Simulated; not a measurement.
## Rb2CO3 and a variant

Base: a structure deposited in the COD, its atoms then relaxed with PBE in this cell.

```
CELL_PARAMETERS angstrom
5.87450 0.00000 0.00000
0.00000 10.12900 0.00000
-0.92749 0.00000 7.24815
ATOMIC_POSITIONS crystal
Rb 0.26125 0.77053 0.52844
Rb 0.73875 0.27053 0.97156
Rb 0.73875 0.22947 0.47156
Rb 0.26125 0.72947 0.02844
Rb 0.24142 0.41782 0.69658
Rb 0.75858 0.91782 0.80342
Rb 0.75858 0.58218 0.30342
Rb 0.24142 0.08218 0.19658
C 0.24748 0.41729 0.25473
C 0.75252 0.91729 0.24527
C 0.75252 0.58271 0.74527
C 0.24748 0.08271 0.75473
O 0.06533 0.34836 0.27517
O 0.93467 0.84836 0.22483
O 0.93467 0.65164 0.72483
O 0.06533 0.15164 0.77517
O 0.26191 0.53887 0.31348
O 0.73809 0.03887 0.18652
O 0.73809 0.46113 0.68652
O 0.26191 0.96113 0.81348
O 0.41433 0.36505 0.17910
O 0.58567 0.86505 0.32090
O 0.58567 0.63495 0.82090
O 0.41433 0.13495 0.67910
```

Atoms are numbered from 1 in the order listed; like atoms form one site, named after its first atom.

Method: Kohn–Sham DFT, PBE, plane waves and PAW, scalar-relativistic, 420 eV cutoff, Γ-centred 4×2×3 k-points, Fermi–Dirac smearing 0.02 eV.

(1) Variant: atom 3 (Rb) moved by 0.05 Å along (0.005, 0.044, 0.024) Å. What happens to the gradients (10²¹ V/m²)?

## Answers

(1) 

| site | atoms | V_zz base | η base | V_zz variant | η variant |
| --- | --- | --- | --- | --- | --- |
| Rb2 | 2 | 2.79 | 0.72 | 2.79 | 0.71 |
| Rb3 | 3 | 2.79 | 0.72 | 2.61 | 0.71 |
| Rb5 | 5 | 6.14 | 0.29 | 6.10 | 0.28 |
| Rb6 | 6 | 6.14 | 0.29 | 6.07 | 0.30 |
| Rb7 | 7 | 6.14 | 0.29 | 6.15 | 0.29 |
| Rb8 | 8 | 6.14 | 0.29 | 6.15 | 0.29 |
| C10 | 10 | 2.56 | 0.04 | 2.57 | 0.03 |
| C12 | 12 | 2.56 | 0.04 | 2.56 | 0.04 |
| O14 | 14 | -11.96 | 0.96 | -11.94 | 0.96 |
| O16 | 16 | -11.96 | 0.96 | -11.94 | 0.96 |
| O18 | 18 | -11.93 | 0.98 | -11.97 | 0.97 |
| O19 | 19 | -11.93 | 0.98 | -11.87 | 0.99 |
| O21 | 21 | -12.00 | 0.93 | -12.01 | 0.93 |
| O22 | 22 | -12.00 | 0.93 | -11.98 | 0.93 |

The largest change of V_zz is on Rb3, from 2.79 to 2.61. In per cent, |V_zz| changes by -6 to 0 on Rb, 0 on C, -1 to 0 on O (all sites that start above 0.5). The table leaves out 10 of the 24 sites, with |V_zz| up to 12.02; their tensors move by 0.02 at most along any direction. The statements above cover all sites. The number of symmetry-distinct sites goes from 6 to 24.

Without spin–orbit coupling (the program notes it for Rb) the gradients can shift by some per cent, and by up to a factor of two, as the program warns.

Cost: of two timed runs behind this (inputs of 24 atoms), the shorter needed 28 s of wall time and the longer 74 s, on 4 threads of Arm Neoverse V1. Launch command: `dft run input.yaml --threads 4 --pin off --max-ram 8192MiB --backend cpu --events-out ev --progress --plain --runs-dir out`. The hosts were shared, so the times are rough. The program was a development build.
